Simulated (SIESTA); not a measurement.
Set up this calculation in SIESTA 5.4.2, as the native input.

```yaml
Task: relaxation of cell and atoms
Functional: PBE
Potentials_or_basis: PseudoDojo 0.4 standard (PBE files)
Basis: DZP (energy shift 0.003 Ry; two zetas on semicore shells)
Grid_cutoff: 1200 Ry
Energy_shift: 0.003 Ry
k_mesh: 8 × 8 × 5
Occupations: fermi-dirac, width 0.05 eV
Spin: collinear spin, ferromagnetic start
Starting_moments: "[0.6, 4.0] μB"
optimiser: Broyden
force_tolerance: 0.01 eV/Å
stress_tolerance_GPa: 0.05
```

The system is MnIr.

```
CELL_PARAMETERS angstrom
2.72590 0.00000 0.00000
0.00000 2.72590 0.00000
0.00000 0.00000 3.64300
ATOMIC_POSITIONS crystal
Ir 0.00000 0.00000 0.00000
Mn 0.50000 0.50000 0.50000
```

One way to write it, as run:

MnIr.fdf

```
SystemName                      MnIr
SystemLabel                     MnIr
NumberOfSpecies                 2
NumberOfAtoms                   2
%block ChemicalSpeciesLabel
  1  77 Ir
  2  25 Mn
%endblock ChemicalSpeciesLabel

LatticeConstant                 1.0 Ang
%block LatticeVectors
     2.7258966415     0.0000000000     0.0000000000
     0.0000000000     2.7258966415     0.0000000000
     0.0000000000     0.0000000000     3.6430000000
%endblock LatticeVectors
AtomicCoordinatesFormat         Fractional
%block AtomicCoordinatesAndAtomicSpecies
     0.0000000000     0.0000000000     0.0000000000  1  Ir
     0.5000000000     0.5000000000     0.5000000000  2  Mn
%endblock AtomicCoordinatesAndAtomicSpecies

%block kgrid.MonkhorstPack
    8   0   0  0.0
    0   8   0  0.0
    0   0   5  0.0
%endblock kgrid.MonkhorstPack
XC.Functional                   GGA
XC.Authors                      PBE
PAO.BasisSize                   DZP
PAO.EnergyShift                 0.003 Ry
Mesh.Cutoff                     1200 Ry
Spin                            polarized
%block DM.InitSpin
    1   0.600
    2   4.000
%endblock DM.InitSpin
OccupationFunction              FD
ElectronicTemperature           0.05 eV
MaxSCFIterations                200
SCF.MustConverge                false
SCF.Mixer.Method                Pulay
SCF.Mixer.Weight                0.1
SCF.Mixer.History               10
SCF.DM.Tolerance                5.0e-05
SCF.H.Tolerance                 1.0e-03 eV
WriteForces                     true
Charge.Mulliken                 end
MD.TypeOfRun                    Broyden
MD.Steps                        40
MD.MaxForceTol                  0.01 eV/Ang
MD.MaxDispl                     0.1 Ang
WriteCoorStep                   true
AtomCoorFormatOut               Fractional
MD.VariableCell                 true
MD.MaxStressTol                 0.05 GPa
%block PAO.Basis
  Ir 5
  n=5 0 2
    2.793 0.000
  n=6 0 2
    6.789 0.000
  n=5 1 2
    3.326 0.000
  n=6 1 1
    6.789
  n=5 2 2
    5.613 0.000
  Mn 5
  n=3 0 2
    2.732 0.000
  n=4 0 2
    7.626 0.000
  n=3 1 2
    3.070 0.000
  n=4 1 1
    7.626
  n=3 2 2
    5.108 0.000
%endblock PAO.Basis
```

Potentials or basis: PseudoDojo 0.4 standard (PBE files), DZP (energy shift 0.003 Ry; two zetas on semicore shells).

The run is started by

```bash
$ siesta MnIr.fdf > MnIr.out 2>&1
```

It gave:

* Relaxed volume: 14.12 Å³/atom
* Relaxed cell: a = 3.024 Å, b = 3.024 Å, c = 3.088 Å, α = 90.00°, β = 90.00°, γ = 90.00°
* Space group after relaxing (to 0.05 Å): P4/mmm (No. 123)
* Energy gained by relaxing: 60.4 meV/atom
* Ionic steps: 11
* Pressure after relaxing: 0.0 GPa
* Band gap on the k mesh: none (metal or under the smearing width)
* Net moment: 3.99 μB per cell
* Site moments: Ir +0.29; Mn +3.70 μB

Caveat: short orbitals over semicore shells can move pressures by several GPa; the valence orbitals were made in a potential fitted to the semicore shell under them, which widens gaps by tenths of an eV or more; the basis of atomic orbitals isn't converged, which shifts pressures, moduli and gaps.

Run time: 16 min on 1 thread of AMD EPYC 9R45 96-Core Processor (Zen 5) (shared host), peak memory 0.51 GiB.
